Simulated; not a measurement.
**LaTl3: what the functional changes**

Aim: hold the geometry of LaTl3 and change the functional (LDA, PBEsol, r²SCAN), with LAPW and PAW, to see how pressure and electronic structure move. Some runs scale the volume too.

Computed with an electronic-structure code (DFT, scalar-relativistic, functionals as named in each step, unless a step's input says otherwise).

## (1) Starting point

It takes space group Pm-3m (No. 221, cubic). The conventional cell has a = 4.799 Å, b = 4.799 Å, c = 4.799 Å, α = 90.00°, β = 90.00°, γ = 90.00°. Around La (site symmetry m-3m) lie 12 Tl at 3.39 Å. Around Tl (site symmetry 4/mmm) lie 4 La at 3.39 Å and 8 Tl at 3.39 Å.

Coordinates:

```cif
data_structure
_symmetry_space_group_name_H-M 'Pm-3m'
_symmetry_Int_Tables_number 221
_cell_length_a 4.7990
_cell_length_b 4.7990
_cell_length_c 4.7990
_cell_angle_alpha 90.000
_cell_angle_beta 90.000
_cell_angle_gamma 90.000
_cell_volume 110.52
loop_
_atom_site_label
_atom_site_type_symbol
_atom_site_symmetry_multiplicity
_atom_site_Wyckoff_symbol
_atom_site_fract_x
_atom_site_fract_y
_atom_site_fract_z
_atom_site_occupancy
La1 La 1 a 0.00000 0.00000 0.00000 1
Tl1 Tl 3 c 0.00000 0.50000 0.50000 1
```

The file gives the conventional cell by its symmetry; the runs use the cell typed in the input.

Atoms are numbered in the order of the input: La1, Tl2, Tl3, Tl4.

## (2) LDA, LAPW

The input, input.yaml:

```yaml
crystal:
  lattice:
    - [4.799, 0.0, 0.0]
    - [0.0, 4.799, 0.0]
    - [0.0, 0.0, 4.799]
  atoms:
    - { symbol: La, position: [0.0, 0.0, 0.0] }
    - { symbol: Tl, position: [0.0, 0.5, 0.5] }
    - { symbol: Tl, position: [0.5, 0.0, 0.5] }
    - { symbol: Tl, position: [0.5, 0.5, 0.0] }
kpoints:
  mp_grid: { grid: [8, 8, 8] }
  band_path:
    path:
      - [0.0, 0.0, 0.0]
      - [0.0, 0.5, 0.0]
      - [0.5, 0.5, 0.0]
      - [0.0, 0.0, 0.0]
      - [0.5, 0.5, 0.5]
      - [0.0, 0.5, 0.0]
      - [0.5, 0.5, 0.5]
      - [0.5, 0.5, 0.0]
    npoints: 5
scf:
  occupations: { method: fermi_dirac, width: 0.05 }
hamiltonian:
  xc: lda
  pseudopotentials: { kind: all_electron, lapw: { basis_error: 0.001 } }
output:
  forces: true
  stress: true
  eigenvalues: true
```

On the command line:

```console
$ dft run input.yaml --threads 1 --pin off --max-ram 4096MiB --backend cpu --events-out ev --progress --plain --runs-dir out
```

## (3) LDA, PAW

Changes to input.yaml since step 2:

```diff
@@ -27,3 +27,3 @@
   xc: lda
-  pseudopotentials: { kind: all_electron, lapw: { basis_error: 0.001 } }
+  pseudopotentials: { kind: paw }
 output:
@@ -32 +32,6 @@
   eigenvalues: true
+  efg: { contact_densities: true }
+  write_density: true
+  write_potential: true
+  elf: true
+  volumetric_format: npy
```

## (4) LDA, LAPW, volume × 0.96

The input, input.yaml:

```yaml
crystal:
  lattice:
    - [4.7341406979, 0.0, 0.0]
    - [0.0, 4.7341406979, 0.0]
    - [0.0, 0.0, 4.7341406979]
  atoms:
    - { symbol: La, position: [0.0, 0.0, 0.0] }
    - { symbol: Tl, position: [0.0, 0.5, 0.5] }
    - { symbol: Tl, position: [0.5, 0.0, 0.5] }
    - { symbol: Tl, position: [0.5, 0.5, 0.0] }
kpoints:
  mp_grid: { grid: [8, 8, 8] }
scf:
  occupations: { method: fermi_dirac, width: 0.05 }
hamiltonian:
  xc: lda
  pseudopotentials: { kind: all_electron, lapw: { basis_error: 0.001 } }
output:
  forces: true
  stress: true
  eigenvalues: true
```

## (5) LDA, PAW, volume × 0.96

Changes to input.yaml since step 4:

```diff
@@ -16,3 +16,3 @@
   xc: lda
-  pseudopotentials: { kind: all_electron, lapw: { basis_error: 0.001 } }
+  pseudopotentials: { kind: paw }
 output:
@@ -21 +21,2 @@
   eigenvalues: true
+  efg: { contact_densities: true }
```

## (6) PBEsol, LAPW

The input, input.yaml:

```yaml
crystal:
  lattice:
    - [4.799, 0.0, 0.0]
    - [0.0, 4.799, 0.0]
    - [0.0, 0.0, 4.799]
  atoms:
    - { symbol: La, position: [0.0, 0.0, 0.0] }
    - { symbol: Tl, position: [0.0, 0.5, 0.5] }
    - { symbol: Tl, position: [0.5, 0.0, 0.5] }
    - { symbol: Tl, position: [0.5, 0.5, 0.0] }
kpoints:
  mp_grid: { grid: [8, 8, 8] }
  band_path:
    path:
      - [0.0, 0.0, 0.0]
      - [0.0, 0.5, 0.0]
      - [0.5, 0.5, 0.0]
      - [0.0, 0.0, 0.0]
      - [0.5, 0.5, 0.5]
      - [0.0, 0.5, 0.0]
      - [0.5, 0.5, 0.5]
      - [0.5, 0.5, 0.0]
    npoints: 5
scf:
  occupations: { method: fermi_dirac, width: 0.05 }
hamiltonian:
  xc: pbesol
  pseudopotentials: { kind: all_electron, lapw: { basis_error: 0.001 } }
output:
  forces: true
  stress: true
  eigenvalues: true
```

## (7) PBEsol, PAW

Changes to input.yaml since step 6:

```diff
@@ -27,3 +27,3 @@
   xc: pbesol
-  pseudopotentials: { kind: all_electron, lapw: { basis_error: 0.001 } }
+  pseudopotentials: { kind: paw }
 output:
@@ -32 +32,2 @@
   eigenvalues: true
+  efg: { contact_densities: true }
```

## (8) r²SCAN, PAW

Changes to input.yaml since step 7:

```diff
@@ -26,3 +26,3 @@
 hamiltonian:
-  xc: pbesol
+  xc: r2scan
   pseudopotentials: { kind: paw }
@@ -33 +33,5 @@
   efg: { contact_densities: true }
+  write_density: true
+  write_potential: true
+  elf: true
+  volumetric_format: npy
```

## (9) r²SCAN, PAW, volume × 0.96

Changes to input.yaml since step 8:

```diff
@@ -2,5 +2,5 @@
   lattice:
-    - [4.799, 0.0, 0.0]
-    - [0.0, 4.799, 0.0]
-    - [0.0, 0.0, 4.799]
+    - [4.7341406979, 0.0, 0.0]
+    - [0.0, 4.7341406979, 0.0]
+    - [0.0, 0.0, 4.7341406979]
   atoms:
@@ -12,13 +12,2 @@
   mp_grid: { grid: [8, 8, 8] }
-  band_path:
-    path:
-      - [0.0, 0.0, 0.0]
-      - [0.0, 0.5, 0.0]
-      - [0.5, 0.5, 0.0]
-      - [0.0, 0.0, 0.0]
-      - [0.5, 0.5, 0.5]
-      - [0.0, 0.5, 0.0]
-      - [0.5, 0.5, 0.5]
-      - [0.5, 0.5, 0.0]
-    npoints: 5
 scf:
```

(Steps that only read results are left out.)

Q: Predict the outcome of this session. Wanted: pressure, LDA; pressure, PBEsol; pressure, LDA, LAPW, volume × 0.96.

As calculated:

```
                          quantity      value
              pressure, LDA (LAPW)  -2.07 GPa
           pressure, PBEsol (LAPW)  -0.15 GPa
pressure, LDA, LAPW, volume × 0.96   0.21 GPa
```

In words: LAPW pressures run LDA (-2.1 GPa) < PBEsol (-0.2 GPa); a lower pressure means a smaller equilibrium volume. A straight line through the two LDA volumes puts zero pressure near 26.63 Å³/atom. Over the pairs set side by side here (LDA, LDA, PBEsol), PAW stays within 0.03 GPa of LAPW. Spin-orbit coupling is left out, though the cell holds Tl; in elements this heavy it can shift bands and gaps by tenths of an eV.

Run times: 8 timed runs behind this (inputs of 4 atoms) needed 8 to 73 s of wall time each (median 23 s), on one thread of Intel Xeon at 2.7 GHz. The hosts were shared, and the program was a development build.
